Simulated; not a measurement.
# SnS: stress in a strained cell

Aim: deform SnS (equal xx and yy strain of +2 %) and compute stress, forces and field gradients with LAPW, PAW and all-electron datasets made for the crystal.

Computed with an electronic-structure code (DFT PBEsol, scalar-relativistic, unless a step's input says otherwise).

## Step 1: The system as given

It takes space group Fm-3m (No. 225, cubic). The conventional cell has a = 5.800 Å, b = 5.800 Å, c = 5.800 Å, α = 90.00°, β = 90.00°, γ = 90.00°. Sn (site symmetry m-3m) has 6 S at 2.90 Å as nearest neighbours. S (site symmetry m-3m) has 6 Sn at 2.90 Å as nearest neighbours.

As a file:

```
CELL_PARAMETERS angstrom
0.00000 2.90000 2.90000
2.90000 0.00000 2.90000
2.90000 2.90000 0.00000
ATOMIC_POSITIONS crystal
Sn 0.50000 0.50000 0.50000
S 0.00000 0.00000 0.00000
```

Atoms are numbered in the order of the input: Sn1, S2.

## Step 2: After the deformation

Space group Fm-3m before, I4/mmm after.

## Step 3: All-electron LAPW

The input, input.yaml:

```yaml
crystal:
  lattice:
    - [0.0, 2.958, 2.9]
    - [2.958, 0.0, 2.9]
    - [2.958, 2.958, 0.0]
  atoms:
    - { symbol: Sn, position: [0.5, 0.5, 0.5] }
    - { symbol: S, position: [0.0, 0.0, 0.0] }
kpoints:
  mp_grid: { grid: [9, 9, 9] }
  band_path:
    path:
      - [0.0, 0.0, 0.0]
      - [0.0, 0.5, 0.5]
      - [0.25, 0.75, 0.5]
      - [0.0, 0.5, 0.0]
      - [0.0, 0.0, 0.0]
      - [0.5, 0.5, 0.0]
      - [0.38005, 0.61995, 0.0]
      - [-0.38005, 0.38005, 0.0]
      - [0.0, 0.0, 0.0]
    npoints: 5
scf:
  occupations: { method: fermi_dirac, width: 0.03 }
hamiltonian:
  xc: pbesol
  pseudopotentials: { kind: all_electron, lapw: { basis_error: 0.0005 } }
output:
  forces: true
  stress: true
  eigenvalues: true
```

Started as:

```console
dft run input.yaml --threads 1 --pin off --max-ram 3072MiB --backend cpu --events-out ev --progress --plain --runs-dir out
```

What it wrote (excerpt; [...] marks lines left out):

```text
LAPW: plane waves up to 7.178 Å⁻¹, error target 5.0e-4 eV per atom; small_component_spin mean_spin; S in spheres of 1.295 Å, 14 of its electrons in bands, Dirac shells []; Sn in spheres of 1.605 Å, 22 of its electrons in bands, Dirac shells []
[...]
Pseudopotentials: kind: all_electron
Pseudopotential: Sn, LAPW, valence charge 22, Koelling and Harmon's equation, gaussian nucleus
Pseudopotential: S, LAPW, valence charge 14, Koelling and Harmon's equation, gaussian nucleus
Functional definition: PBEsol
[...]
Crystal: 2 atoms, lattice volume = 50.749 Å³
Basis set: ecut = 196.3255553613513 eV, 331 PW (Γ), exchange–correlation at level 2
Bands: 22, of which v1, the nominal top of the filled ones, is band 18 counted from 1 (17 counted from 0)
Symmetry: 16 space group operations
Space group: I4/mmm (ITA 139), of the structure as read, at distance tolerance 3.7e-5 Å
k-points: 75 of 729
[...]
SCF iter   1: F=—  HF=-178861.717818 eV  |F-HF|=—  |Δ(HF+E_count)|=         —  Δρ=2.90e-2  dr2=9.57e-1  ethr=2.66e-3  ⟨swp⟩=2.0  Hψ=10817  notcnv=0
[...]
SCF iter   7: F=-178861.387590 eV  HF=-178861.387590 eV  |F-HF|=8.70e-9  |Δ(HF+E_count)|=   9.01e-8  Δρ=3.87e-6  dr2=7.20e-9  ethr=3.51e-9  ⟨swp⟩=2.0  Hψ=4950  notcnv=0
[...]
NSCF: frozen V_eff on 41 k-points
SCF converged after 7 iterations
Free energy (F): -178861.387590 eV
[...]
E sigma→0 (E₀):  -178861.387590 eV
Entropy (-TS):   -0.000000 eV (-0.000 meV/atom)
Fermi energy:    10.082490 eV
[...]
--- Forces (eV/Å), atoms counted from 1 ---
  atom   1  Sn     0.00000000     0.00000000     0.00000000
  atom   2  S     -0.00000000    -0.00000000     0.00000000
[...]
--- Stress (GPa, compression-positive) ---
       -4.293168       0.000000       0.000000
        0.000000      -4.293168       0.000000
        0.000000       0.000000      -2.233879
  P = ⅓ Tr σ = -3.6067 GPa (-36.067 kbar)
--- Band table (eV; the first three rows and the last of 75) ---
  k-point 0: bands = ["-195.4416", "-140.5035", "-140.5035", "-140.5035", "-119.5180", "-75.3557", "-75.3557", "-75.3466", "-11.6677", "-11.6632", "-11.6632", "-11.6616", "-11.6537", "-3.8212", "4.9132", "7.3231", "7.5012", "7.5012", "14.3558", "14.3558", "14.8114", "15.7635"]
[...]
```

Wall time 24 s (1 thread of Intel Xeon Platinum 8175M at 2.50GHz (Skylake/Cascade Lake), shared host); peak memory 0.41 GiB.

Read from it: pressure -3.61 GPa; gap 0.38 eV, indirect from N to S–S0.

## Step 4: PAW with frozen cores

The input, input.yaml:

```yaml
crystal:
  lattice:
    - [0.0, 2.958, 2.9]
    - [2.958, 0.0, 2.9]
    - [2.958, 2.958, 0.0]
  atoms:
    - { symbol: Sn, position: [0.5, 0.5, 0.5] }
    - { symbol: S, position: [0.0, 0.0, 0.0] }
kpoints:
  mp_grid: { grid: [9, 9, 9] }
scf:
  occupations: { method: fermi_dirac, width: 0.03 }
hamiltonian:
  xc: pbesol
  pseudopotentials: { kind: paw }
output:
  forces: true
  stress: true
  eigenvalues: true
  efg: { contact_densities: true }
```

Started as:

```console
dft run input.yaml --threads 1 --pin off --max-ram 3072MiB --backend cpu --events-out ev --progress --plain --runs-dir out
```

What it wrote (excerpt; [...] marks lines left out):

```text
Sn: output.efg is read without spin–orbit coupling, which moves field gradients at and beside such atoms by some per cent and up to a factor of two; PAW files take it under magnetization.noncollinear and magnetization.spin_orbit
[...]
Pseudopotentials: kind: paw
Pseudopotential: Sn, paw, valence charge 14, recommended cutoff 420 eV (normal)
Pseudopotential: S, paw, valence charge 6, recommended cutoff 420 eV (normal)
[... 1 set-up line as earlier in the session ...]
[...]
Crystal: 2 atoms, lattice volume = 50.749 Å³
Basis set: ecut = 420 eV, 957 PW (Γ), exchange–correlation on 60×60×60 points (8 copies of the dense FFT grid, shifted against one another)
Bands: 14, of which v1, the nominal top of the filled ones, is band 10 counted from 1 (9 counted from 0)
[... 2 set-up lines as earlier in the session ...]
k-points: 75 of 729
[...]
--- Forces (eV/Å), atoms counted from 1 ---
  atom   1  Sn     0.00000000     0.00000000     0.00000000
  atom   2  S     -0.00000000    -0.00000000     0.00000000
[...]
--- Stress (GPa, compression-positive) ---
       -4.298916       0.000000       0.000000
        0.000000      -4.298916       0.000000
        0.000000       0.000000      -2.239676
  P = ⅓ Tr σ = -3.6125 GPa (-36.125 kbar)
--- PAW observables at the nuclei: V_zz in 10²¹ V/m², potentials from the cell's mean, atoms counted from 1 ---
  atom   1  Sn V_zz =    -2.706304   η = 0.0000   by run symmetry: allowed
            electrostatic potential = -8170.435057 V   contact ρ = 1234707.841631 e/Å³
  atom   2  S  V_zz =    -0.128063   η = 0.0000   by run symmetry: allowed
            electrostatic potential = -1634.369142 V   contact ρ = 19705.035145 e/Å³
--- Band table (eV; the first three rows and the last of 75) ---
  k-point 0: bands = ["-13.5756", "-13.5703", "-13.5703", "-13.5695", "-13.5604", "-5.7270", "3.0068", "5.4180", "5.5960", "5.5960", "12.4498", "12.4498", "12.9057", "13.8582"]
[...]
```

Run time: 5.8 s. Hardware: 1 thread of Intel Xeon Platinum 8175M at 2.50GHz (Skylake/Cascade Lake), shared host; peak memory 0.46 GiB.

Result: pressure -3.61 GPa; gap on the k mesh 0.71 eV (an odd mesh misses the zone boundary); Vzz Sn1 -2.71 (η = 0.00), S2 -0.13 (η = 0.00) (10²¹ V/m²).

## Step 5: All-electron PAW on datasets made for the crystal

Changes to input.yaml since step 4:

```diff
@@ -14,3 +14,3 @@
   xc: pbesol
-  pseudopotentials: { kind: paw }
+  pseudopotentials: { kind: all_electron, datasets: crystal }
 output:
```

Started as:

```console
dft run input.yaml --threads 1 --pin off --max-ram 3072MiB --backend cpu --events-out ev --progress --plain --runs-dir out
```

What it wrote (excerpt; [...] marks lines left out):

```text
[...]
Sn: output.efg is read without spin–orbit coupling, which moves field gradients at and beside such atoms by some per cent and up to a factor of two; PAW files take it under magnetization.noncollinear and magnetization.spin_orbit
[...]
[... 1 set-up line as earlier in the session ...]
Pseudopotential: Sn, paw, valence charge 14, recommended cutoff 260 eV (normal), Koelling and Harmon's equation, gaussian nucleus
Pseudopotential: S, paw, valence charge 6, recommended cutoff 260 eV (normal), Koelling and Harmon's equation, gaussian nucleus
[... 1 set-up line as earlier in the session ...]
[...]
Crystal: 2 atoms, lattice volume = 50.749 Å³
Basis set: ecut = 260 eV, 515 PW (Γ), exchange–correlation on 48×48×48 points (8 copies of the dense FFT grid, shifted against one another)
Bands: 14, of which v1, the nominal top of the filled ones, is band 10 counted from 1 (9 counted from 0)
[... 1 set-up line as earlier in the session ...]
[...]
--- Forces (eV/Å), atoms counted from 1 ---
  atom   1  Sn     0.00000000    -0.00000000     0.00000000
  atom   2  S     -0.00000000    -0.00000000    -0.00000000
[...]
--- Stress (GPa, compression-positive) ---
       -4.293430       0.000000       0.000000
        0.000000      -4.293430       0.000000
        0.000000       0.000000      -2.234253
  P = ⅓ Tr σ = -3.6070 GPa (-36.070 kbar)
--- PAW observables at the nuclei: V_zz in 10²¹ V/m², potentials from the cell's mean, atoms counted from 1 ---
  atom   1  Sn V_zz =    -2.783525   η = 0.0000   by run symmetry: allowed
            electrostatic potential = -8168.497654 V   contact ρ = 1234607.590655 e/Å³
  atom   2  S  V_zz =    -0.125328   η = 0.0000   by run symmetry: allowed
            electrostatic potential = -1632.952681 V   contact ρ = 19722.977000 e/Å³
--- Band table (eV; the first three rows and the last of 75) ---
  k-point 0: bands = ["-11.6674", "-11.6632", "-11.6632", "-11.6616", "-11.6540", "-3.8212", "4.9134", "7.3231", "7.5012", "7.5012", "14.3559", "14.3559"]
[...]
```

It took 12 s on 1 thread of Intel Xeon Platinum 8175M at 2.50GHz (Skylake/Cascade Lake), shared host; peak memory 0.49 GiB.

This run gives: pressure -3.61 GPa; gap on the k mesh 0.71 eV (an odd mesh misses the zone boundary); Vzz Sn1 -2.78 (η = 0.00), S2 -0.13 (η = 0.00) (10²¹ V/m²).

## Step 6: Stress and forces compared

Stress (GPa, compression positive):

```tsv
method	xx	yy	zz	yz	xz	xy
LAPW	-4.29	-4.29	-2.23	0.00	0.00	0.00
PAW	-4.30	-4.30	-2.24	0.00	0.00	0.00
crystal datasets	-4.29	-4.29	-2.23	0.00	0.00	0.00
```

| method | pressure (GPa) | gap on the k mesh (eV) | Vzz Sn1 (10²¹ V/m²) | Vzz S2 (10²¹ V/m²) | SCF cycles, all passes |
| --- | --- | --- | --- | --- | --- |
| LAPW | -3.61 | 0.71 | – | – | 7 |
| PAW | -3.61 | 0.71 | -2.71 | -0.13 | 6 |
| crystal datasets | -3.61 | 0.71 | -2.78 | -0.13 | 8 |

## Step 7: Summary of results

```
                                 quantity                                              value
                                 pressure  LAPW -3.61, PAW -3.61, crystal datasets -3.61 GPa
largest shear or deviatoric stress (LAPW)                                           1.37 GPa
```

**Reading.** The largest part of the stress beyond the pressure is 1.37 GPa in size, in the zz component; the atoms are carried along and not relaxed. No run of the undeformed cell stands beside it, so the pressure holds what the given cell had before the change. PAW: stress within 0.01 GPa of LAPW. Crystal datasets: stress within 0.01 GPa of LAPW.
